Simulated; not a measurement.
Space group Cmcm (No. 63). a = 3.683 Å, b = 14.592 Å, c = 3.660 Å, α = 90.00°, β = 90.00°, γ = 90.00°
| atom | site | symmetry | x | y | z |
| --- | --- | --- | --- | --- | --- |
| Hf | 4c | m2m | 0.0000 | 0.1055 | 0.7500 |
| Si | 4c | m2m | 0.0000 | 0.4457 | 0.7500 |
| Si | 4c | m2m | 0.5000 | 0.2497 | 0.7500 |

Equation of state of this HfSi2 structure (not necessarily the ground state), with shape and atoms relaxed at each volume where symmetry leaves them free. It has no gap at any of these volumes. Computed with DFT PBE, scalar-relativistic, plane waves, PAW.

Cutoff 420 eV; k points 10×10×10 on the computed 6-atom cell (Γ-centred); Gaussian smearing, width 0.10 eV; no spin polarisation.

```csv
V (Å³/atom),E − E(largest V) (meV/atom),P (GPa)
14.913,39.75,14.33
15.405,4.47,8.83
15.897,-15.12,4.08
16.388,-21.16,-0.02
16.880,-15.60,-3.53
17.372,0.00,-6.57
```

**Question.** Fit a third-order Birch–Murnaghan equation to E(V).

**Answer.** V0 = 16.39 Å³/atom, B0 = 126 GPa, B0' = 4.0.

Spin-orbit coupling is left out, which matters for the bands of heavy elements.

Time and hardware: 7 of the runs behind this (inputs of 6 atoms) took 2.5 to 3.2 min of wall time each (median 2.8 min), on 1 to 2 threads of Arm Neoverse V1 or Intel Xeon Platinum 8488C (Sapphire Rapids). The hosts were shared, and the program was a development build.
